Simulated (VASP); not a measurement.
# MgS (F-43m) in VASP: a series of runs, part 2 of 2

VASP 6.6.1.

**4. Band structure, PBE**

File INCAR:

```
SYSTEM = MgS
PREC = Accurate ; ENCUT = 450
EDIFF = 1E-6 ; ISMEAR = 0
SIGMA = 0.02 ; LREAL = .False.
LASPH = .True. ; NELM = 80
ALGO = Normal ; ISIF = 2
LWAVE = .False. ; LCHARG = .False.
GGA = PE ; NBANDS = 11
```

File KPOINTS:

```
Automatic mesh
0
Gamma
  8 8 8
  0 0 0
```

File POSCAR:

```
MgS
1.0
    0.0000000000      2.8331200468      2.8331200468
    2.8331200468      0.0000000000      2.8331200468
    2.8331200468      2.8331200468      0.0000000000
S Mg
1 1
Direct
    0.2500000000      0.2500000000      0.2500000000
    0.0000000000      0.0000000000      0.0000000000
```

File KPOINTS_OPT:

```
path GXWKGLUWLK,UX
10
line-mode
reciprocal
 0.0000000000  0.0000000000  0.0000000000  G
 0.5000000000  0.0000000000  0.5000000000  X

 0.5000000000  0.0000000000  0.5000000000  X
 0.5000000000  0.2500000000  0.7500000000  W

 0.5000000000  0.2500000000  0.7500000000  W
 0.3750000000  0.3750000000  0.7500000000  K

 0.3750000000  0.3750000000  0.7500000000  K
 0.0000000000  0.0000000000  0.0000000000  G

 0.0000000000  0.0000000000  0.0000000000  G
 0.5000000000  0.5000000000  0.5000000000  L

 0.5000000000  0.5000000000  0.5000000000  L
 0.6250000000  0.2500000000  0.6250000000  U

 0.6250000000  0.2500000000  0.6250000000  U
 0.5000000000  0.2500000000  0.7500000000  W

 0.5000000000  0.2500000000  0.7500000000  W
 0.5000000000  0.5000000000  0.5000000000  L

 0.5000000000  0.5000000000  0.5000000000  L
 0.3750000000  0.3750000000  0.7500000000  K

 0.6250000000  0.2500000000  0.6250000000  U
 0.5000000000  0.0000000000  0.5000000000  X
```

Potentials or basis: VASP PAW PBE potentials, release 64 (S_GW, Mg_GW).

Started as:

```console
> cat potpaw_PBE.64/S_GW/POTCAR potpaw_PBE.64/Mg_GW/POTCAR > POTCAR
> mpirun -np 1 vasp_std > vasp.out
```

OUTCAR:

```text
SYSTEM = MgS
   PREC = Accurate
   ENCUT = 450
   EDIFF = 1E-6
   ISMEAR = 0
   LREAL = .False.
   LASPH = .True.
   NELM = 80
   ISIF = 2
   GGA = PE

 ion  position               nearest neighbor table
   1  0.250  0.250  0.250-   2 2.45   2 2.45   2 2.45   2 2.45
   2  0.000  0.000  0.000-   1 2.45   1 2.45   1 2.45   1 2.45

  LATTYP: Found a face centered cubic cell.
 ALAT       =     5.6662400936

  Lattice vectors:

 A1 = (   0.0000000000,   2.8331200468,   2.8331200468)
[... 522 lines left out ...]

------------------------ aborting loop because EDIFF is reached ----------------------------------------

  FORCE on cell =-STRESS in cart. coord.  units (eV):
  Direction    XX          YY          ZZ          XY          YZ          ZX
  --------------------------------------------------------------------------------------
  -------------------------------------------------------------------------------------
  Total        0.2220948      0.2220948      0.2220948      0.0000000      0.0000000      0.0000000
  in kB        7.8239149      7.8239149      7.8239149      0.0000000      0.0000000      0.0000000
  external PRESSURE =       7.8239149 kB  Pullay stress =       0.0000000 kB

 VOLUME and BASIS-vectors are now :
 -----------------------------------------------------------------------------
  energy-cutoff  :      450.00
  volume of cell :       45.48
      direct lattice vectors                 reciprocal lattice vectors
     0.000000000  2.833120047  2.833120047    -0.176483874  0.176483874  0.176483874
     2.833120047  0.000000000  2.833120047     0.176483874 -0.176483874  0.176483874
     2.833120047  2.833120047  0.000000000     0.176483874  0.176483874 -0.176483874

 POSITION                                       TOTAL-FORCE (eV/Angst)
 -----------------------------------------------------------------------------------
      1.41656      1.41656      1.41656        -0.000000     -0.000000     -0.000000
      0.00000      0.00000      0.00000         0.000000      0.000000      0.000000
 -----------------------------------------------------------------------------------
    total drift:                                0.000000      0.000000      0.000000

  FREE ENERGIE OF THE ION-ELECTRON SYSTEM (eV)
  ---------------------------------------------------
  free  energy   TOTEN  =        -8.4752708767 eV

  energy  without entropy=       -8.4752708767  energy(sigma->0) =       -8.47527088
```

It took 21 s on 1 thread of Intel Xeon 6975P-C (Granite Rapids), shared host; peak memory 0.16 GiB.

What came out:

| Property | Result |
| --- | --- |
| Free energy | -8.4753 eV |
| Pressure | 0.8 GPa |
| Band gap on the k mesh | 3.44 eV, direct |
| Band gap along the path | 3.44 eV, direct |

Levels at the corners of the path, in eV from the valence-band top:
| point | band 1 | band 2 | band 3 | band 4 | band 5 | band 6 | band 7 | band 8 | band 9 |
| --- | --- | --- | --- | --- | --- | --- | --- | --- | --- |
| Γ | -11.26 | 0.00 | 0.00 | 0.00 | 3.44 | 7.92 | 7.92 | 7.92 | 10.76 |
| X | -10.37 | -2.80 | -1.03 | -1.03 | 3.89 | 5.64 | 11.13 | 12.27 | 12.27 |
| X | -10.37 | -2.80 | -1.03 | -1.03 | 3.89 | 5.64 | 11.13 | 12.27 | 12.27 |
| W | -10.36 | -2.29 | -1.82 | -1.32 | 5.53 | 7.88 | 8.18 | 8.52 | 12.58 |
| W | -10.36 | -2.29 | -1.82 | -1.32 | 5.53 | 7.88 | 8.18 | 8.52 | 12.58 |
| K | -10.38 | -2.48 | -1.86 | -0.81 | 4.83 | 6.96 | 9.54 | 10.13 | 10.95 |
| K | -10.38 | -2.48 | -1.86 | -0.81 | 4.83 | 6.96 | 9.54 | 10.13 | 10.95 |
| Γ | -11.26 | 0.00 | 0.00 | 0.00 | 3.44 | 7.92 | 7.92 | 7.92 | 10.76 |
| Γ | -11.26 | 0.00 | 0.00 | 0.00 | 3.44 | 7.92 | 7.92 | 7.92 | 10.76 |
| L | -10.59 | -3.12 | -0.33 | -0.33 | 5.10 | 7.61 | 7.61 | 8.59 | 12.87 |
| L | -10.59 | -3.12 | -0.33 | -0.33 | 5.10 | 7.61 | 7.61 | 8.59 | 12.87 |
| U | -10.38 | -2.48 | -1.86 | -0.81 | 4.83 | 6.96 | 9.54 | 10.13 | 10.95 |
| U | -10.38 | -2.48 | -1.86 | -0.81 | 4.83 | 6.96 | 9.54 | 10.13 | 10.95 |
| W | -10.36 | -2.29 | -1.82 | -1.32 | 5.53 | 7.88 | 8.18 | 8.52 | 12.58 |
| W | -10.36 | -2.29 | -1.82 | -1.32 | 5.53 | 7.88 | 8.18 | 8.52 | 12.58 |
| L | -10.59 | -3.12 | -0.33 | -0.33 | 5.10 | 7.61 | 7.61 | 8.59 | 12.87 |
| L | -10.59 | -3.12 | -0.33 | -0.33 | 5.10 | 7.61 | 7.61 | 8.59 | 12.87 |
| K | -10.38 | -2.48 | -1.86 | -0.81 | 4.83 | 6.96 | 9.54 | 10.13 | 10.95 |
| U | -10.38 | -2.48 | -1.86 | -0.81 | 4.83 | 6.96 | 9.54 | 10.13 | 10.95 |
| X | -10.37 | -2.80 | -1.03 | -1.03 | 3.89 | 5.64 | 11.13 | 12.27 | 12.27 |

**5. Dielectric tensor, PBE**

File INCAR:

```
SYSTEM = MgS
PREC = Accurate ; ENCUT = 520
EDIFF = 1E-8 ; ISMEAR = 0
SIGMA = 0.02 ; LREAL = .FALSE.
LASPH = .TRUE. ; NELM = 80
ALGO = Normal ; ISIF = 2
LWAVE = .FALSE. ; LCHARG = .FALSE.
GGA = PE ; LEPSILON = .TRUE.
```

File KPOINTS:

```
Automatic mesh
0
G
  8 8 8
  0 0 0
```

POSCAR is that of step 4.

Potentials or basis: VASP PAW PBE potentials, release 64 (S, Mg).

Started as:

```console
> cat potpaw_PBE.64/S/POTCAR potpaw_PBE.64/Mg/POTCAR > POTCAR
> mpirun -np 1 vasp_std > vasp.out
```

OUTCAR:

```text
SYSTEM = MgS
   PREC = Accurate
   ENCUT = 520
   EDIFF = 1E-8
   ISMEAR = 0
   LREAL = .FALSE.
   LASPH = .TRUE.
   NELM = 80
   ISIF = 2
   GGA = PE
   LEPSILON = .TRUE.

 ion  position               nearest neighbor table
   1  0.250  0.250  0.250-   2 2.45   2 2.45   2 2.45   2 2.45
   2  0.000  0.000  0.000-   1 2.45   1 2.45   1 2.45   1 2.45

  LATTYP: Found a face centered cubic cell.
 ALAT       =     5.6662400936

  Lattice vectors:

 A1 = (   0.0000000000,   2.8331200468,   2.8331200468)
 A2 = (   2.8331200468,   0.0000000000,   2.8331200468)
 A3 = (   2.8331200468,   2.8331200468,   0.0000000000)

Analysis of symmetry for initial positions (statically):
=====================================================================
 Subroutine PRICEL returns:
 Original cell was already a primitive cell.

 Routine SETGRP: Setting up the symmetry group for a
 face centered cubic supercell.

 Subroutine GETGRP returns: Found 24 space group operations
 (whereof 24 operations were pure point group operations)
 out of a pool of 48 trial point group operations.

The static configuration has the point symmetry T_d .

Analysis of symmetry for dynamics (positions and initial velocities):
=====================================================================
 Subroutine PRICEL returns:
 Original cell was already a primitive cell.

 Routine SETGRP: Setting up the symmetry group for a
 face centered cubic supercell.

 Subroutine GETGRP returns: Found 24 space group operations
 (whereof 24 operations were pure point group operations)
 out of a pool of 48 trial point group operations.

The dynamic configuration has the point symmetry T_d .

 Subroutine INISYM returns: Found 24 space group operations
 (whereof 24 operations are pure point group operations),
 and found     1 'primitive' translations

----------------------------------------------------------------------------------------

                                     Primitive cell

  volume of cell :      45.4805

  direct lattice vectors                    reciprocal lattice vectors
     0.000000000  2.833120047  2.833120047    -0.176483874  0.176483874  0.176483874
     2.833120047  0.000000000  2.833120047     0.176483874 -0.176483874  0.176483874
     2.833120047  2.833120047  0.000000000     0.176483874  0.176483874 -0.176483874

  length of vectors
     4.006636794  4.006636794  4.006636794     0.305679036  0.305679036  0.305679036

  position of ions in fractional coordinates (direct lattice)
     0.250000000  0.250000000  0.250000000
     0.000000000  0.000000000  0.000000000

  ion indices of the primitive-cell ions
   primitive index   ion index
[... 132 lines left out ...]
      7       8.9923      0.00000
      8       8.9923      0.00000
[... 243 lines left out ...]
 k-point    24 :      -0.3750    0.2500    0.1250
  band No.  band energies     occupation
      1      -9.4243      2.00000
      2      -1.7179      2.00000
      3      -0.2417      2.00000
      4       0.4050      2.00000
      5       7.1064      0.00000
      6       7.5353      0.00000
      7       9.7725      0.00000
      8       9.9089      0.00000

 [... further k-points ...]

  FORCE on cell =-STRESS in cart. coord.  units (eV):
  Direction    XX          YY          ZZ          XY          YZ          ZX
  --------------------------------------------------------------------------------------
  -------------------------------------------------------------------------------------
  Total        0.2244264      0.2244264      0.2244264     -0.0000000      0.0000000      0.0000000
  in kB        7.9060506      7.9060506      7.9060506     -0.0000000      0.0000000      0.0000000
  external PRESSURE =       7.9060506 kB  Pullay stress =       0.0000000 kB

 VOLUME and BASIS-vectors are now :
 -----------------------------------------------------------------------------
  energy-cutoff  :      520.00
  volume of cell :       45.48
      direct lattice vectors                 reciprocal lattice vectors
     0.000000000  2.833120047  2.833120047    -0.176483874  0.176483874  0.176483874
     2.833120047  0.000000000  2.833120047     0.176483874 -0.176483874  0.176483874
     2.833120047  2.833120047  0.000000000     0.176483874  0.176483874 -0.176483874

 POSITION                                       TOTAL-FORCE (eV/Angst)
 -----------------------------------------------------------------------------------
      1.41656      1.41656      1.41656         0.000000      0.000000      0.000000
      0.00000      0.00000      0.00000        -0.000000     -0.000000     -0.000000
 -----------------------------------------------------------------------------------
    total drift:                                0.000000      0.000000      0.000000

  FREE ENERGIE OF THE ION-ELECTRON SYSTEM (eV)
  ---------------------------------------------------
  free  energy   TOTEN  =        -8.4712507414 eV

  energy  without entropy=       -8.4712507414  energy(sigma->0) =       -8.47125074

 HEAD OF MICROSCOPIC STATIC DIELECTRIC TENSOR (INDEPENDENT PARTICLE, excluding Hartree and local field effects)
 ------------------------------------------------------
           4.451055    -0.000000     0.000000
           0.000000     4.451055     0.000000
          -0.000000     0.000000     4.451055
 ------------------------------------------------------

 Free energy of the ion-electron system (eV)
  ---------------------------------------------------
  ---------------------------------------------------
  free energy    TOTEN  =        -0.43266807 eV

  energy without entropy =       -0.43266807

------------------------ aborting loop because EDIFF is reached ----------------------------------------

--------------------------------------- Ionic step        2  -------------------------------------------

------------------------ aborting loop because EDIFF is reached ----------------------------------------

--------------------------------------- Ionic step        3  -------------------------------------------

 Free energy of the ion-electron system (eV)
  ---------------------------------------------------
  ---------------------------------------------------
  free energy    TOTEN  =        -0.43266838 eV

  energy without entropy =       -0.43266838

------------------------ aborting loop because EDIFF is reached ----------------------------------------

 PIEZOELECTRIC TENSOR FIELD DIRECTION 3  (e Angst)
 -----------------------------------------------------------------------------
    -0.00051 -1.13632  0.00000           (  0.00000  0.03172  0.00000)
    -1.13632 -0.00051  0.00000           (  0.03172  0.00000  0.00000)
     0.00000  0.00000  0.00003           (  0.00000  0.00000  0.00000)

 PIEZOELECTRIC TENSOR FIELD DIRECTION 3  (C/m^2)
 -----------------------------------------------------------------------------
    -0.00018 -0.40030  0.00000
    -0.40030 -0.00018  0.00000
     0.00000  0.00000  0.00001

 MACROSCOPIC STATIC DIELECTRIC TENSOR (including local field effects in DFT)
 ------------------------------------------------------
           4.029192     0.000000     0.000000
           0.000000     4.029192     0.000000
          -0.000000    -0.000000     4.029192
 ------------------------------------------------------

 PIEZOELECTRIC TENSOR (including local field effects)  for field in x, y, z        (e  Angst)
          XX          YY          ZZ          XY          YZ          ZX
  --------------------------------------------------------------------------------
  x     0.00000    -0.00000    -0.00000     0.00000    -1.13779     0.00000
  y     0.00000    -0.00000     0.00000     0.00000     0.00000    -1.13779
  z     0.00000    -0.00000     0.00000    -1.13779     0.00000    -0.00000

 PIEZOELECTRIC TENSOR (including local field effects)  for field in x, y, z        (C/m^2)
          XX          YY          ZZ          XY          YZ          ZX
  --------------------------------------------------------------------------------
  x     0.00000    -0.00000    -0.00000     0.00000    -0.40082     0.00000
  y     0.00000    -0.00000     0.00000     0.00000     0.00000    -0.40082
  z     0.00000    -0.00000     0.00000    -0.40082     0.00000    -0.00000

 BORN EFFECTIVE CHARGES (including local field effects) (in |e|, cummulative output)
 ---------------------------------------------------------------------------------
 ion    1
    1    -1.89778     0.00000     0.00000
    2     0.00000    -1.89778    -0.00000
    3     0.00000    -0.00000    -1.89778
 ion    2
    1     1.89778     0.00000    -0.00000
    2     0.00000     1.89778     0.00000
    3    -0.00000     0.00000     1.89778
```

stdout:

```text
POSCAR found type information on POSCAR S Mg
 POSCAR found :  2 types and       2 ions
 scaLAPACK will be used
 LDA part: xc-table for (Slater+PW92), standard interpolation
 POSCAR, INCAR and KPOINTS ok, starting setup
 FFT: planning ... GRIDC
 FFT: planning ... GRID_SOFT
 FFT: planning ... GRID
 WAVECAR not read
 entering main loop
 Linear response reoptimize wavefunctions to high precision
 Linear response G [H, r] |phi>, progress :
  Direction:   1
 Linear response G [H, r] |phi>, progress :
  Direction:   2
 Linear response G [H, r] |phi>, progress :
  Direction:   3
 Linear response to external field (no local field effect), progress :
  Direction:   1
 dielectric tensor                  component  1 :     4.940     1.368     0.348
 Linear response to external field (no local field effect), progress :
  Direction:   2
 dielectric tensor                  component  2 :     1.368     4.979    -0.463
 Linear response to external field (no local field effect), progress :
  Direction:   3
 dielectric tensor                  component  3 :     0.348    -0.463     3.434
 Linear response to external field, progress :
  Direction:   1
 dielectric tensor                  component  1 :     4.029     0.546     0.318
 Linear response to external field, progress :
  Direction:   2
 dielectric tensor                  component  2 :     0.504     4.029     0.259
 Linear response to external field, progress :
  Direction:   3
 dielectric tensor                  component  3 :     0.395     0.470     4.029
 Born effective charges drift removed
```

It took 97 s on 1 thread of Intel Xeon 6975P-C (Granite Rapids), shared host; peak memory 0.25 GiB.

Results:

```yaml
Band_gap_on_the_k_mesh: 3.45 eV, direct
Electronic_dielectric_tensor_diagonal: 4.03
Born_charges_mean_of_the_diagonal: S -1.90; Mg +1.90 e
```

Levels at points of the mesh, in eV from the valence-band top:
```csv
k point,band 1,band 2,band 3,band 4,band 5,band 6,band 7,band 8
"(0.00, 0.00, 0.00)",-11.26,0.00,0.00,0.00,3.45,7.94,7.94,7.94
"(0.50, 0.00, 0.00)",-10.58,-3.12,-0.33,-0.33,5.11,7.64,7.64,8.60
"(0.50, 0.50, 0.00)",-10.36,-2.80,-1.03,-1.03,3.89,5.65,11.14,12.28
```

Electronic dielectric tensor:
```
4.03 0.00 0.00
0.00 4.03 0.00
0.00 0.00 4.03
```

Born effective charge tensors (e):
atom 1, S
```
-1.90  0.00  0.00
 0.00 -1.90  0.00
 0.00  0.00 -1.90
```
atom 2, Mg
```
1.90 0.00 0.00
0.00 1.90 0.00
0.00 0.00 1.90
```

**6. Band structure, r2SCAN**

File INCAR:

```
SYSTEM = MgS
PREC = Accurate ; ENCUT = 520
EDIFF = 1E-6 ; ISMEAR = 0
SIGMA = 0.02 ; LREAL = .False.
LASPH = .True. ; NELM = 80
ALGO = Normal ; ISIF = 2
LWAVE = .False. ; LCHARG = .False.
METAGGA = R2SCAN ; LMIXTAU = .True.
NBANDS = 11
```

File KPOINTS:

```
Automatic mesh
0
Gamma
  8 8 8
  0 0 0
```

POSCAR is that of step 5.

KPOINTS_OPT is that of step 4.

Potentials or basis: VASP PAW PBE potentials, release 64 (S, Mg).

Started as:

```console
> cat potpaw_PBE.64/S/POTCAR potpaw_PBE.64/Mg/POTCAR > POTCAR
> mpirun -np 1 vasp_std > vasp.out
```

It took 84 s on 1 thread of Intel Xeon 6975P-C (Granite Rapids), shared host; peak memory 0.17 GiB.

The run converged. Its results:

```yaml
Free_energy: -15.4504 eV
Pressure: -0.4 GPa
Band_gap_on_the_k_mesh: 4.12 eV, direct
Band_gap_along_the_path: 4.12 eV, direct
```

Levels at the corners of the path, in eV from the valence-band top:
```csv
point,band 2,band 3,band 4,band 5,band 6,band 7
Γ,0.00,0.00,0.00,4.12,8.59,8.59
X,-2.81,-1.05,-1.05,4.32,6.26,12.11
X,-2.81,-1.05,-1.05,4.32,6.26,12.11
W,-2.27,-1.86,-1.33,5.99,8.69,8.80
W,-2.27,-1.86,-1.33,5.99,8.69,8.80
K,-2.47,-1.89,-0.82,5.31,7.61,10.36
K,-2.47,-1.89,-0.82,5.31,7.61,10.36
Γ,0.00,0.00,0.00,4.12,8.59,8.59
Γ,0.00,0.00,0.00,4.12,8.59,8.59
L,-3.14,-0.33,-0.33,5.78,8.21,8.21
L,-3.14,-0.33,-0.33,5.78,8.21,8.21
U,-2.47,-1.89,-0.82,5.31,7.61,10.36
U,-2.47,-1.89,-0.82,5.31,7.61,10.36
W,-2.27,-1.86,-1.33,5.99,8.69,8.80
W,-2.27,-1.86,-1.33,5.99,8.69,8.80
L,-3.14,-0.33,-0.33,5.78,8.21,8.21
L,-3.14,-0.33,-0.33,5.78,8.21,8.21
K,-2.47,-1.89,-0.82,5.31,7.61,10.36
U,-2.47,-1.89,-0.82,5.31,7.61,10.36
X,-2.81,-1.05,-1.05,4.32,6.26,12.11
```

Caveat: the PAW data sets were made with another functional, which shifts forces and pressure a little. r2SCAN opens gaps a little over a GGA but as a rule still falls short of measured ones.

**7. Summary**

| task | level | potentials or basis | cutoff (eV) | gap on the mesh (eV) | pressure (GPa) |
| --- | --- | --- | --- | --- | --- |
| band structure | TB-mBJ | VASP PAW PBE potentials, release 64 (S, Mg) | 520 | 5.04 | - |
| band structure | PBE | VASP PAW PBE potentials, release 64 (S_GW, Mg_GW) | 450 | 3.44 | 0.8 |
| dielectric tensor | PBE | VASP PAW PBE potentials, release 64 (S, Mg) | 520 | 3.45 | - |
| band structure | r2SCAN | VASP PAW PBE potentials, release 64 (S, Mg) | 520 | 4.12 | -0.4 |

Alike in all rows: no spin polarisation; cell as given; k mesh 8 × 8 × 8; smearing gaussian 0.02 eV.

Caveats: the PAW data sets were made with another functional, which shifts forces and pressure a little (some runs).

Total energies depend on the potentials used, so only differences within one code and one set of settings carry meaning.
